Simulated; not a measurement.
# TaNi3: equation of state with r2SCAN

TaNi3:

```xyz
4
Lattice="-1.8135 1.8135 3.7275 1.8135 -1.8135 3.7275 1.8135 1.8135 -3.7275" Properties=species:S:1:pos:R:3 pbc="T T T"
Ta    0.0000    0.0000    0.0000
Ni    0.0000    0.0000    3.7275
Ni    1.8135    0.0000    1.8638
Ni    0.0000    1.8135    1.8638
```

```json
{
 "Program": "unnamed code",
 "Task": "equation of state",
 "Functional": "r2SCAN",
 "Potentials or basis": "built-in PAW",
 "Cutoff": "500 eV",
 "Density cutoff": "2000 eV",
 "k mesh": "10 × 10 × 10",
 "Occupations": "fermi-dirac, width 0.05 eV",
 "Spin": "collinear spin, ferromagnetic start",
 "Starting moments": "[0.0, 1.0, 1.0, 1.0] μB"
}
```

```
Equilibrium volume                        : 12.01 Å³/atom
Bulk modulus at fixed shape and positions : 243 GPa
Pressure derivative of the bulk modulus   : 4.5
```

Energy against volume, from the lowest point:
| volume (Å³/atom) | energy (meV/atom) |
| --- | --- |
| 11.523 | 15.85 |
| 11.769 | 3.69 |
| 12.014 | 0.00 |
| 12.259 | 3.89 |
| 12.504 | 14.55 |
| 12.749 | 31.25 |
| 12.994 | 53.35 |

All runs of the series together: 7 min on 2 threads of Arm Neoverse V2, with other jobs on the host.

Caveat: the magnetic or orbital state may not be the lowest; the cell was scaled at fixed shape and fractional positions, which overstates the stiffness of a crystal with free parameters, most of all of layers and chains; the PAW data sets were made with another functional, which shifts forces and pressure a little. The run has no spin-orbit coupling, so splittings on Ta are missing.
